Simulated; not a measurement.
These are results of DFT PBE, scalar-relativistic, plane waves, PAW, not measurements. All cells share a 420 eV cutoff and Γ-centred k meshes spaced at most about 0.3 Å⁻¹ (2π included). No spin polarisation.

All energies are static (0 K, no zero-point motion).

Two relaxed structures of AlGa3N4:

A.

Space group Pm (No. 6). a = 5.194 Å, b = 3.195 Å, c = 5.532 Å, α = 90.00°, β = 90.04°, γ = 90.00°
| atom | site | symmetry | x | y | z |
| --- | --- | --- | --- | --- | --- |
| Al | 1b | m | 0.0005 | 0.5000 | 0.6673 |
| Ga | 1b | m | 0.4991 | 0.5000 | 0.3352 |
| Ga | 1a | m | 0.4992 | 0.0000 | 0.8313 |
| Ga | 1a | m | 0.9998 | 0.0000 | 0.1662 |
| N | 1b | m | 0.1193 | 0.5000 | 0.3412 |
| N | 1a | m | 0.1170 | 0.0000 | 0.8253 |
| N | 1a | m | 0.6202 | 0.0000 | 0.1662 |
| N | 1b | m | 0.6325 | 0.5000 | 0.6673 |

B.

Space group P-4m2 (No. 115). a = 3.193 Å, b = 3.193 Å, c = 9.007 Å, α = 90.00°, β = 90.00°, γ = 90.00°
```csv
atom,site,symmetry,x,y,z
Al,1b,-4m2,0.5000,0.5000,0.0000
Ga,2e,2mm.,0.0000,0.0000,0.7545
Ga,1c,-4m2,0.5000,0.5000,0.5000
N,2g,2mm.,0.5000,0.0000,0.8830
N,2g,2mm.,0.5000,0.0000,0.3729
```

Problem. Which is lower in energy, and by how much?

Solution. A is lower, by 7 meV/atom. A has Al and Ga ordered on wurtzite sites, space group Pm (No. 6), 11.5 Å³/atom and a gap of 2.21 eV on its mesh; B has Al and Ga ordered on zinc blende sites, space group P-4m2 (No. 115), 11.5 Å³/atom and a gap of 2.05 eV. Counting N atoms around Al and Ga (those within 1.25 times the shortest such distance or 1.15 times the sum of covalent radii), A and B both have Al 4, Ga 4. Origin: A, reached from a Materials Project cell; B, invented. Shaken at random and relaxed again, B came back. Checks on B: no imaginary mode on a 2×2×1 q mesh.

Kohn–Sham gaps at this level usually fall short of measured ones.
